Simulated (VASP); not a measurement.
The system is MgO2.

```xyz
12
Lattice="4.8286 0.0000 0.0000 0.0000 4.8286 0.0000 0.0000 0.0000 4.8286" Properties=species:S:1:pos:R:3 pbc="T T T"
Mg    0.0000    0.0000    0.0000
Mg    2.4143    0.0000    2.4143
Mg    2.4143    2.4143    0.0000
Mg    0.0000    2.4143    2.4143
O     2.8461    4.3968    0.4318
O     4.3968    0.4318    2.8461
O     0.4318    2.8461    4.3968
O     1.9825    1.9825    1.9825
O     2.8461    2.8461    2.8461
O     4.3968    1.9825    0.4318
O     0.4318    4.3968    1.9825
O     1.9825    0.4318    4.3968
```

The cell is a database's computed one.

Base run:

```yaml
Program: VASP 6.6.1
Functional: SCAN
Potentials_or_basis: VASP PAW PBE potentials, release 64 (Mg, O)
Cutoff: 520 eV
k_mesh: 6 × 6 × 6
Occupations: fermi-dirac, width 0.05 eV
Spin: no spin polarisation
```

Its results: band gap on the k mesh 4.62 eV, indirect (least direct gap 4.75 eV); pressure -0.9 GPa; largest force 0.166 eV/Å.

Problem. After a change of settings the same cell gave: band gap on the k mesh 4.61 eV, indirect (least direct gap 4.74 eV); pressure -0.2 GPa; largest force 0.049 eV/Å. Which change was it?
A. functional from SCAN to r2SCAN; further incar settings from ALGO = Normal; EDIFF = 1e-06 to ALGO = Normal; EDIFF = 1e-07; NBANDS = 40
B. functional from SCAN to PBE; occupations from fermi-dirac, width 0.05 eV to gaussian, width 0.012 eV
C. functional from SCAN to rSCAN; further incar settings from ALGO = Normal; EDIFF = 1e-06 to ALGO = Normal; EDIFF = 1e-07
D. functional from SCAN to TPSS; further incar settings from ALGO = Normal; EDIFF = 1e-06 to ALGO = Normal; EDIFF = 1e-07

Solution. A.

Caveats: the PAW data sets were made with another functional, which shifts forces and pressure a little.

The runs don't all hold the same shells in valence.

Wall-clock times with 12 atoms in the input: PBE single point, 50 s; PBE band structure (3 runs), 3.9 to 4.5 min each; TPSS band structure, 6.3 min; SCAN band structure, 8.5 min; rSCAN band structure, 8.7 min; r2SCAN band structure, 9.9 min. They ran on one MPI rank of Intel Xeon Platinum 8259CL (Skylake/Cascade Lake) or Intel Xeon Platinum 8488C (Sapphire Rapids). Launch command: `mpirun -np 1 vasp_std > vasp.out`. Each time covers all that its run computed. The hosts were shared with other jobs, which can slow a run.
